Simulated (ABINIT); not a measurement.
SrC2:

```xyz
3
Lattice="-2.0572 2.0572 3.3830 2.0572 -2.0572 3.3830 2.0572 2.0572 -3.3830" Properties=species:S:1:pos:R:3 pbc="T T T"
Sr    0.0000    0.0000    0.0000
C     0.0000    0.0000    3.9784
C     0.0000    0.0000    2.7876
```

```yaml
Program: ABINIT 10.8.3 (patched build)
Task: relaxation of cell and atoms
Functional: LDA
Potentials_or_basis: PseudoDojo NC SR LDA v0.4.1 standard
Cutoff: 1116 eV
k_mesh: 7 × 7 × 7
Occupations: fermi-dirac, width 0.05 eV
Spin: no spin polarisation
```

At the start: pressure 2.7 GPa; volume 19.09 Å³/atom.

Task: Where does the relaxation end?

Result: Over 12 steps the energy falls by 79.8 meV/atom and the volume is 17.76 Å³/atom (-7.0 %); space group I4/mmm (No. 139, to 0.05 Å).

Step by step:
```
step  energy change (eV)  largest force (eV/Å)  pressure (GPa)  volume (Å³)
   1              0.0000                6.2247            2.72        57.27
   2              0.0451                4.9497           -9.50        57.74
   3             -0.1937                1.0353           -4.40        56.84
   4             -0.2140                0.5466           -2.02        56.05
   5             -0.2232                0.4706           -1.56        55.45
   6             -0.2386                0.0200            0.16        53.25
   7             -0.2388                0.0366           -0.01        53.36
   8             -0.2392                0.0384           -0.14        53.43
   9             -0.2394                0.0184           -0.11        53.37
  10             -0.2394                0.0035           -0.03        53.30
  11             -0.2394                0.0002            0.00        53.28
  12             -0.2394                0.0000            0.00        53.28
```

Final structure:
```
Sr C
1.0
    -1.99633    1.99633    3.34215
     1.99633   -1.99633    3.34215
     1.99633    1.99633   -3.34215
Sr C
1 2
Direct
  0.00000 0.00000 0.00000
  0.59380 0.59380 0.00000
  0.40620 0.40620 0.00000
```

Run time: a run of the LDA cell relaxation behind this (3 atoms in its input) took 9.7 min (wall time) on 4 MPI ranks of Intel Xeon Platinum 8488C (Sapphire Rapids). Command: `mpirun --bind-to none -np 4 abinit run.abi > log 2>&1`. The host was shared, so the time is rough.
